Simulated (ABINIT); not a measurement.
A run of ABINIT 10.8.3 (patched build) is set up as follows.

run.abi

```
# Datasets
ndtset 3

# Pseudopotentials
pp_dirpath "./"
pseudos "La_sc.hgh, Te.hgh"

# Structure
acell 3*1.0
rprim
     0.0000000000     6.0811386690     6.0811386690
     6.0811386690     0.0000000000     6.0811386690
     6.0811386690     6.0811386690     0.0000000000
ntypat 2
znucl 57 52
natom 2
typat 1 2
xred
            0.0            0.0            0.0
            1/2            1/2            1/2

# Plane-wave basis
ecut 31.0

# k points
ngkpt 6 6 6
nshiftk 4
shiftk
     0.5000000000     0.5000000000     0.5000000000
     0.5000000000     0.0000000000     0.0000000000
     0.0000000000     0.5000000000     0.0000000000
     0.0000000000     0.0000000000     0.5000000000
istwfk *1

# Exchange and correlation
ixc 7

# Bands and occupations
occopt 3
tsmear 0.05 eV

# SCF cycle
nstep 80

# Output
iomode 3
prteig 0
prtebands 0

# Dataset 1: ground state
nband1 16
tolvrs1 1.0e-12
prtden1 1
prtwf1 0
kptopt1 1

# Dataset 2: empty bands at fixed density
iscf2 -3
getden2 1
nband2 24
nbdbuf2 4
tolwfr2 1.0e-12
nstep2 120
prtden2 0
kptopt2 1

# Dataset 3: wave functions and velocity matrix elements in the full zone
optdriver3 8
wfk_task3 "wfk_optics_fullbz"
getwfk3 2
nband3 20
kptopt3 1
prtevk3 1
inclvkb3 2
```

The input optic.abi:

```
&FILES
 ddkfile_1 = 'runo_DS3_1_EVK.nc',
 ddkfile_2 = 'runo_DS3_2_EVK.nc',
 ddkfile_3 = 'runo_DS3_3_EVK.nc',
 wfkfile = 'runo_DS3_WFK.nc'
/
&PARAMETERS
 broadening = 0.005512,
 domega = 0.002,
 maxomega = 0.8,
 scissor = 0.000000,
 tolerance = 0.002
/
&COMPUTATIONS
 num_lin_comp = 1,
 lin_comp = 11,
 num_nonlin_comp = 0
/
```

Potentials or basis: HGH LDA semicore.

Command:

```console
$ abinit run.abi > log 2>&1
$ optic optic.abi > optic.log 2>&1
```

Task: Predict the pressure.

Result: -2.3 GPa.

Dielectric function (mean over the directions given):
```
energy (eV)  real part  imaginary part
       0.33      -7.84           23.56
       0.76       3.07            3.54
       1.31       5.17            1.76
       1.74       7.64            1.93
       2.29       7.88            2.10
       2.83       9.84            3.42
       3.27       8.84            4.70
       3.81       9.86            7.55
       4.25       4.91           10.18
       4.79       3.16            9.55
       5.33       1.37            9.08
       5.77      -0.02            9.82
       6.31      -0.61            6.26
       6.75      -2.10            6.42
       7.29      -3.13            4.20
       7.84      -2.37            2.18
       8.27      -1.42            1.79
       8.82      -1.17            1.67
       9.36       0.02            1.44
       9.80      -0.63            2.56
      10.34      -1.01            1.40
      10.78      -0.30            1.36
      11.32      -0.78            1.31
      11.86      -0.14            0.79
      12.30      -0.09            1.03
      12.84      -0.12            0.83
      13.28      -0.02            0.84
      13.82      -0.08            0.64
      14.37       0.10            0.42
      14.80       0.27            0.34
      15.35       0.48            0.31
      15.89       0.61            0.25
      16.33       0.77            0.21
      16.87       1.06            0.16
      17.31       1.40            0.23
      17.85       1.89            0.72
      18.39       1.58            1.33
      18.83       1.68            1.50
      19.38       0.99            2.20
      19.92       0.71            2.63
```

Caveat: the intraband (Drude) term is left out; spectra need much finer meshes, so this one isn't converged; independent-particle spectra lack excitons; HGH potentials are hard and often keep d shells in the core, so these values are rough. Spin-orbit coupling is left out, which matters for the levels of La, Te.

The ABINIT run behind this (2 atoms in its input) took 5.1 min of wall time on one thread of Arm Neoverse V2. The host was shared with other jobs, which can slow a run.
